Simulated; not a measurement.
**TiAs under changes of volume**

One of the cells (17.663 Å³/atom); the others are scaled copies at fixed shape and fractional positions:

```
As Ti
1.0
     3.68019    0.00000    0.00000
    -1.84009    3.18714    0.00000
     0.00000    0.00000    6.02367
As Ti
2 2
Direct
  0.33333 0.66667 0.25000
  0.66667 0.33333 0.75000
  0.00000 0.00000 0.00000
  0.00000 0.00000 0.50000
```

The cell is a database's computed one.

| Item | Value |
| --- | --- |
| Program | unnamed code |
| Functional | LDA |
| Potentials or basis | all-electron LAPW, scalar-relativistic |
| Cutoff | 244 eV (chosen from the basis error) |
| Basis error allowed | 0.002 eV/atom |
| k mesh | 8 × 8 × 5 |
| Occupations | fermi-dirac, width 0.05 eV |
| Spin | no spin polarisation |

| volume (Å³/atom) | energy over the lowest point (meV/atom) | pressure (GPa) |
| --- | --- | --- |
| 16.603 | 0.00 | 0.9 |
| 16.957 | 1.19 | -1.9 |
| 17.310 | ? | ? |
| 17.663 | 20.82 | -6.7 |
| 18.017 | 38.05 | -8.8 |
| 18.370 | 59.55 | -10.6 |
| 18.723 | 84.82 | -12.2 |

**Question.** What does the run at 17.310 Å³/atom give?

**Answer.** Energy over the lowest point 8.34 meV/atom; pressure -4.5 GPa.

Worked out: A Birch-Murnaghan fit of order 3 (a polynomial in V^(-2/3)) to the other rows has its minimum at 16.71 Å³/atom with B0 = V·E''(V) = 138 GPa and B' = 4.3 at fixed shape and positions, which overstates the stiffness. It gives 8.34 meV/atom at 17.310 Å³/atom, against the run's 8.34, and -dE/dV = -4.5 GPa, against -4.5.

Energies are extrapolated to zero smearing.

Timing: 7 timed runs behind this (LDA single point; inputs of 4 atoms) took 8.9 to 9.9 s of wall time each (median 9.7 s), on 2 threads of Intel Xeon Platinum 8375C (Ice Lake). Launch command: `dft run input.yaml --threads 2 --pin off --max-ram 8192MiB --backend cpu --events-out ev --progress --plain --runs-dir out`. The hosts were shared, and the program was a development build.
